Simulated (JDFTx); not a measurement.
# CrB2 (P1) in JDFTx: single point with PBEsol

Aim: the single point of CrB2 with PBEsol.

Everything below comes from runs of JDFTx 1.7.0 (patched build). Logs are shortened: lines on timing, memory, paths and dates and some standing lists are left out, and cuts for length are marked. The log counts tension as positive stress, the text compression.

### Step 1. The cell of the first run

The typed cell holds 3 atoms: a = 2.970 Å, b = 2.970 Å, c = 3.070 Å, α = 90.00°, β = 90.00°, γ = 120.00°.

### Step 2. Single point, PBEsol, collinear spin, ferromagnetic start (atoms moved at random, drawn with an rms of 0.05 Å)

CrB2.in

```
lattice \
    5.6124865901    -2.8062432951     0.0000000000 \
    0.0000000000     4.8605559654     0.0000000000 \
    0.0000000000     0.0000000000     5.8014592026
coords-type Lattice
ion Cr     0.0098560000     0.0203000000     0.0028220000 1
ion B      0.6674140000     0.3411650000     0.4848620000 1
ion B      0.3331070000     0.6536600000     0.5138220000 1

ion-species pseudo/Cr.upf
ion-species pseudo/B.upf
elec-cutoff 47 376
elec-ex-corr gga-PBEsol
kpoint-folding 10 10 9
elec-smearing Fermi 0.0018374661
elec-n-bands 18
spintype z-spin
initial-magnetic-moments Cr 3
elec-initial-magnetization 3 no
electronic-SCF nIterations 100 energyDiffThreshold 1e-09
electronic-minimize nIterations 30 energyDiffThreshold 1e-7
converge-empty-states yes
forces-output-coords Cartesian

dump-name run.$VAR
dump End Ecomponents EigStats BandEigs Kpoints Forces Stress
```

Potentials or basis: PseudoDojo-SR-PBEsol-0.4.1-standard with smoothed tails.

On the command line:

```sh
$ jdftx -c 1 -i CrB2.in -o CrB2.out
```

Output:

```text
*************** JDFTx 1.7.0 (patched build) ***************

Input parsed successfully to the following command list (including defaults):
[... the input with its defaults ...]

---------- Setting up symmetries ----------

Found 24 point-group symmetries of the bravais lattice
Found 1 space-group symmetries with basis
Applied RMS atom displacement 0 bohrs to make symmetries exact.

---------- Initializing the Grid ----------
R =
[      5.61249     -2.80624            0  ]
[            0      4.86056            0  ]
[            0            0      5.80146  ]
unit cell volume = 158.263
G =
[     1.1195   0.646344         -0  ]
[          0    1.29269          0  ]
[          0         -0    1.08304  ]
Minimum fftbox size, Smin = [  52  52  52  ]
Chosen fftbox size, S = [  54  54  54  ]

---------- Initializing tighter grid for wavefunction operations ----------
R =
[      5.61249     -2.80624            0  ]
[            0      4.86056            0  ]
[            0            0      5.80146  ]
unit cell volume = 158.263
G =
[     1.1195   0.646344         -0  ]
[          0    1.29269          0  ]
[          0         -0    1.08304  ]
Minimum fftbox size, Smin = [  36  36  36  ]
Chosen fftbox size, S = [  36  36  36  ]

---------- Exchange Correlation functional ----------
Initalized PBEsol GGA exchange.
Initalized PBEsol GGA correlation.

---------- Setting up pseudopotentials ----------
Width of ionic core gaussian charges (only for fluid interactions / plotting) set to 0

Reading pseudopotential file 'pseudo/Cr.upf':
  'Cr' pseudopotential, 'PBESOL' functional
  Generated using ONCVPSP code by D. R. Hamann
  14 valence electrons, 4 orbitals, 6 projectors, 1001 radial grid points, with lMax = 2
    3S    l: 0   occupation:  2.0   eigenvalue: -2.711048
    3P    l: 1   occupation:  6.0   eigenvalue: -1.666113
    3D    l: 2   occupation:  5.0   eigenvalue: -0.107633
    4S    l: 0   occupation:  1.0   eigenvalue: -0.147586
  Core radius for overlap checks: 1.64 bohrs.

Reading pseudopotential file 'pseudo/B.upf':
  'B' pseudopotential, 'PBESOL' functional
  Generated using ONCVPSP code by D. R. Hamann
  3 valence electrons, 2 orbitals, 4 projectors, 1001 radial grid points, with lMax = 1
    2S    l: 0   occupation:  2.0   eigenvalue: -0.344017
    2P    l: 1   occupation:  1.0   eigenvalue: -0.130657
  Core radius for overlap checks: 1.18 bohrs.

Initialized 2 species with 3 total atoms.

Folded 1 k-points by 10x10x9 to 900 k-points.

---------- Setting up k-points, bands, fillings ----------
Adding inversion symmetry to k-mesh for non-inversion-symmetric unit cell.
Reduced to 452 k-points under symmetry.
Computing the number of bands and number of electrons
Calculating initial fillings.
nElectrons:  20.000000   nBands: 18   nStates: 904

----- Setting up reduced wavefunction bases (one per k-point) -----
average nbasis = 2435.406 , ideal nbasis = 2435.675

---------- Setting up ewald sum ----------
Optimum gaussian width for ewald sums = 1.796867 bohr.
Real space sum over 1089 unit cells with max indices [  5  5  4  ]
Reciprocal space sum over 2197 terms with max indices [  6  6  6  ]

---------- Allocating electronic variables ----------
Initializing wave functions:  linear combination of atomic orbitals
Cr (M=3) pseudo-atom majority spin occupations:   s ( 1 1 )  p ( 3 )  d ( 3.5 )
Cr (M=3) pseudo-atom minority spin occupations:   s ( 1 1 )  p ( 3 )  d ( 0.5 )
B pseudo-atom occupations:   s ( 2 )  p ( 1 )
	FillingsUpdate:  mu: +0.416765227  nElectrons: 20.000000  magneticMoment: [ Abs: 1.27163  Tot: +1.18152 ]
LCAOMinimize: Iter:   0  F: -91.1896376442564929  |grad|_K:  4.733e-03  alpha:  1.000e+00
	FillingsUpdate:  mu: +0.649241750  nElectrons: 20.000000  magneticMoment: [ Abs: 2.11883  Tot: +1.91096 ]
LCAOMinimize: Iter:   1  F: -92.0390857351703175  |grad|_K:  3.945e-04  alpha:  2.635e-01  linmin:  2.379e-01  cgtest: -9.776e-01
LCAOMinimize: 	Bad step direction: g.d > 0.
[... 23 lines of inner loops ...]
LCAOMinimize: Iter:  11  F: -92.0460425556706099  |grad|_K:  1.318e-06  alpha:  5.007e-01  linmin: -3.533e-07  cgtest: -6.890e-03
	FillingsUpdate:  mu: +0.615467614  nElectrons: 20.000000  magneticMoment: [ Abs: 1.52531  Tot: +1.42281 ]
LCAOMinimize: Iter:  12  F: -92.0460427574328008  |grad|_K:  2.498e-07  alpha:  7.116e-01  linmin:  6.765e-04  cgtest: -4.689e-03
LCAOMinimize: Converged (|Delta F|<1.000000e-06 for 2 iters).

-------- Electronic minimization -----------
Will mix electronic density at each iteration.
	FillingsUpdate:  mu: +0.615467614  nElectrons: 20.000000  magneticMoment: [ Abs: 1.52531  Tot: +1.42281 ]
	FillingsUpdate:  mu: +0.611836696  nElectrons: 20.000000  magneticMoment: [ Abs: 1.52531  Tot: +1.42281 ]
SCF: Cycle:  0   F: -92.099283339438941   dF: -5.324e-02   |Residual|: 4.089e-02   |deigs|: 5.157e-02
	FillingsUpdate:  mu: +0.604638724  nElectrons: 20.000000  magneticMoment: [ Abs: 1.47584  Tot: +1.35962 ]
SCF: Cycle:  1   F: -92.100353086159160   dF: -1.070e-03   |Residual|: 2.646e-02   |deigs|: 1.216e-02
	FillingsUpdate:  mu: +0.608438266  nElectrons: 20.000000  magneticMoment: [ Abs: 1.46593  Tot: +1.34889 ]
SCF: Cycle:  2   F: -92.100705011928355   dF: -3.519e-04   |Residual|: 1.601e-02   |deigs|: 5.247e-03
	FillingsUpdate:  mu: +0.605904731  nElectrons: 20.000000  magneticMoment: [ Abs: 1.43733  Tot: +1.32362 ]
SCF: Cycle:  3   F: -92.100911806291933   dF: -2.068e-04   |Residual|: 1.723e-03   |deigs|: 2.559e-03
	FillingsUpdate:  mu: +0.606025731  nElectrons: 20.000000  magneticMoment: [ Abs: 1.43721  Tot: +1.32624 ]
SCF: Cycle:  4   F: -92.100914049409283   dF: -2.243e-06   |Residual|: 7.299e-04   |deigs|: 3.135e-04
	FillingsUpdate:  mu: +0.606016092  nElectrons: 20.000000  magneticMoment: [ Abs: 1.43699  Tot: +1.32675 ]
SCF: Cycle:  5   F: -92.100914278325661   dF: -2.289e-07   |Residual|: 3.302e-04   |deigs|: 1.816e-04
	FillingsUpdate:  mu: +0.606015412  nElectrons: 20.000000  magneticMoment: [ Abs: 1.43655  Tot: +1.32655 ]
SCF: Cycle:  6   F: -92.100914370462959   dF: -9.214e-08   |Residual|: 8.083e-05   |deigs|: 3.127e-04
	FillingsUpdate:  mu: +0.606021482  nElectrons: 20.000000  magneticMoment: [ Abs: 1.43659  Tot: +1.32647 ]
SCF: Cycle:  7   F: -92.100914390302378   dF: -1.984e-08   |Residual|: 3.234e-05   |deigs|: 2.549e-04
	FillingsUpdate:  mu: +0.606025393  nElectrons: 20.000000  magneticMoment: [ Abs: 1.43654  Tot: +1.32645 ]
SCF: Cycle:  8   F: -92.100914398206285   dF: -7.904e-09   |Residual|: 1.137e-05   |deigs|: 2.502e-04
	FillingsUpdate:  mu: +0.606026247  nElectrons: 20.000000  magneticMoment: [ Abs: 1.43650  Tot: +1.32642 ]
SCF: Cycle:  9   F: -92.100914399690581   dF: -1.484e-09   |Residual|: 4.791e-06   |deigs|: 1.308e-04
	FillingsUpdate:  mu: +0.606026440  nElectrons: 20.000000  magneticMoment: [ Abs: 1.43648  Tot: +1.32641 ]
SCF: Cycle: 10   F: -92.100914400420763   dF: -7.302e-10   |Residual|: 3.111e-06   |deigs|: 1.923e-04
	FillingsUpdate:  mu: +0.606026223  nElectrons: 20.000000  magneticMoment: [ Abs: 1.43645  Tot: +1.32639 ]
SCF: Cycle: 11   F: -92.100914400543289   dF: -1.225e-10   |Residual|: 1.350e-06   |deigs|: 1.049e-04
SCF: Converged (|Delta E|<1.000000e-09 for 2 iters).

Setting wave functions to eigenvectors of Hamiltonian
Converging empty states (this may take a while):
EmptyStates: None of the convergence criteria satisfied.
|deigs|: 5.959e-04

# Stress tensor in Cartesian coordinates [Eh/a0^3]:
[  0.000161326  5.55408e-05 -7.05744e-07  ]
[  5.55408e-05  0.000307456  2.16138e-06  ]
[ -7.05744e-07  2.16138e-06  0.000416427  ]

# Ionic positions in lattice coordinates:
ion Cr   0.009856000000000   0.020300000000000   0.002822000000000 1
ion B   0.667414000000000   0.341165000000000   0.484862000000000 1
ion B   0.333107000000000   0.653660000000000   0.513822000000000 1

# Forces in Cartesian coordinates:
force Cr   0.000766327622153  -0.010864151774733  -0.001710030647804 1
force B   0.010302121025431  -0.011202410543326   0.009420675530362 1
force B  -0.011065085602149   0.022067496802696  -0.007712136726213 1

# Energy components:
   Eewald =      -68.1598017405478345
       EH =       22.3849448883788469
     Eloc =      -69.7373585782701468
      Enl =       -6.5245401741768045
      Exc =      -15.6056700231576180
 Exc_core =        2.7125533362564251
       KE =       42.8295639062938989
-------------------------------------
     Etot =      -92.1003083852232436
       TS =        0.0006060153200401
-------------------------------------
        F =      -92.1009144005432887

IonicMinimize: Iter:   0  F: -92.100914400543289  |grad|_K:  1.111e-02
IonicMinimize: None of the convergence criteria satisfied after 0 iterations.

#--- Lowdin population analysis ---
# oxidation-state Cr +0.677
# magnetic-moments Cr +1.399
# oxidation-state B -0.321 -0.322
# magnetic-moments B -0.036 -0.035

Dumping 'run.eigStats' ...
	eMin: -2.056361 at state 0 ( [ +0.000000 +0.000000 +0.000000 ] spin 1 )
	HOMO: +0.605988 at state 89 ( [ +0.100000 +0.400000 -0.222222 ] spin 1 )
	mu  : +0.606026
	LUMO: +0.606030 at state 418 ( [ +0.500000 +0.100000 -0.222222 ] spin 1 )
	eMax: +1.216947 at state 701 ( [ +0.300000 +0.200000 -0.444444 ] spin -1 )
	HOMO-LUMO gap: +0.000042
	Optical gap  : +0.009494 at state 252 ( [ +0.300000 +0.200000 -0.111111 ] spin 1 )
WARNING: the last solve of the electrons (or of bands or displaced states from it) ended unconverged.
Done!
```

Wall time 34 min (1 thread of Arm Neoverse V1, shared host); peak memory 1.8 GiB.

Results:

```yaml
Free_energy: -2506.1936 eV
Pressure: -8.7 GPa
Largest_force: 1.330 eV/Å
Band_gap_on_the_k_mesh: none (metal or under the smearing width)
Net_moment: 1.33 μB per cell
Absolute_moment: 1.44 μB per cell
Site_moments: Cr +1.40; B -0.04 μB
Loewdin_charges: Cr +0.68; B -0.32 e
```

Forces on the atoms (eV/Å):
```
Cr   0.039 -0.559 -0.088
B    0.530 -0.576  0.484
B   -0.569  1.135 -0.397
```

Caveat: the empty levels aren't tightly converged; a cell with one magnetic atom can't hold antiferromagnetic order, which such compounds often take.
